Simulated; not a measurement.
## TiSi: the effect of functional

Crystal: TiSi.

```
Ti Si
1.0
     3.77345    0.00000    0.00000
     0.00000    1.79457    2.12512
     0.00000   -1.79457    2.12512
Ti Si
1 1
Direct
  0.00000 0.04484 0.04484
  0.50000 0.55666 0.55666
```

The cell comes from a database or a generator and needn't be the stable form of this composition.

The cell isn't the ideal one: volume scaled by 0.98.

Alike in all runs:

```yaml
Program: an electronic-structure code
Task: single point
Potentials_or_basis: all-electron LAPW, scalar-relativistic
Cutoff: 241 eV (chosen from the basis error)
Basis_error_allowed: 0.001 eV/atom
k_mesh: 7 × 10 × 10
Occupations: fermi-dirac, width 0.05 eV
Spin: no spin polarisation
```

One run gave: pressure -1.8 GPa; largest force 0.05 eV/Å. Which functional did it use?
A. r2SCAN
B. PBEsol
C. LDA

B.

| functional | pressure (GPa) | largest force (eV/Å) |
| --- | --- | --- |
| LDA | -5.4 | 0.04 |
| PBEsol | -1.8 | 0.05 |
| r2SCAN | 0.9 | 0.05 |

Wall time of the runs with 2 atoms in the input: PBEsol single point, 96 s; LDA single point, 1.7 min; r2SCAN single point, 2 min. They ran on one thread of Intel Xeon at 2.5 GHz (Skylake/Cascade Lake). This isn't a like-for-like benchmark. The hosts were shared, and the program was a development build.
